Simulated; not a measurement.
**TaMo: what symmetry allows forces and stress to be**

```xyz
2
Lattice="1.5688 -2.2942 0.0000 1.4756 2.2299 0.0000 0.0000 0.0000 4.3554" Properties=species:S:1:pos:R:3 pbc="T T T"
Ta    1.4757    0.0031    2.1777
Mo    0.0465   -0.0353    0.0000
```

Theory: DFT PBEsol, scalar-relativistic, plane waves, PAW.

Settings: cutoff 420 eV, Γ-centred mesh 14×14×8 on the computed 2-atom cell, Gaussian smearing of 0.10 eV; no spin polarisation.

This distorted cell has space group Pm, with 2 operations.

Q: Without a calculation: in which directions can each atom feel a force?

A: A force must be left unchanged by every operation that keeps its atom in place, so it lies in the space that those operations leave fixed. Atoms that the group maps onto each other feel forces of one size.
| atom | site symmetry | operations at the site | equivalent to atom | allowed force (Cartesian) |
| --- | --- | --- | --- | --- |
| Ta1 | m | 2 | 1 | in the plane normal to (0.00, 0.00, 1.00) |
| Mo2 | m | 2 | 2 | in the plane normal to (0.00, 0.00, 1.00) |

That leaves 4 independent force components of 6, tied by 2 conditions that the forces sum to zero, so 2 remain. A relaxation in this cell that keeps the symmetry moves the atoms in these directions alone.

Q: And the stress tensor?

A: It must be invariant under the point group, which leaves 4 independent components: yz, xz vanish.

Q: Do the computed values obey this?

A: Yes. Forces (eV/Å):
```
Ta1  0.960 -0.540  0.000
Mo2 -0.960  0.540  0.000
```

Stress (GPa, compression positive, xx yy zz yz xz xy): 32.21 21.38 24.70 0.00 0.00 4.26. The program imposes the same operations on density, forces and stress, so this confirms the analysis and is no independent test of the calculation.

Spin–orbit coupling is left out, which can shift energies with elements as heavy as these.

Run time: the PBEsol single point behind this (2 atoms in its input) took 8.5 s of wall time on one thread (processor not recorded). Launch command: `dft run input.yaml --threads 1 --pin off --max-ram 1331MiB --backend cpu --events-out ev --progress --plain --runs-dir out`. The program was a development build.
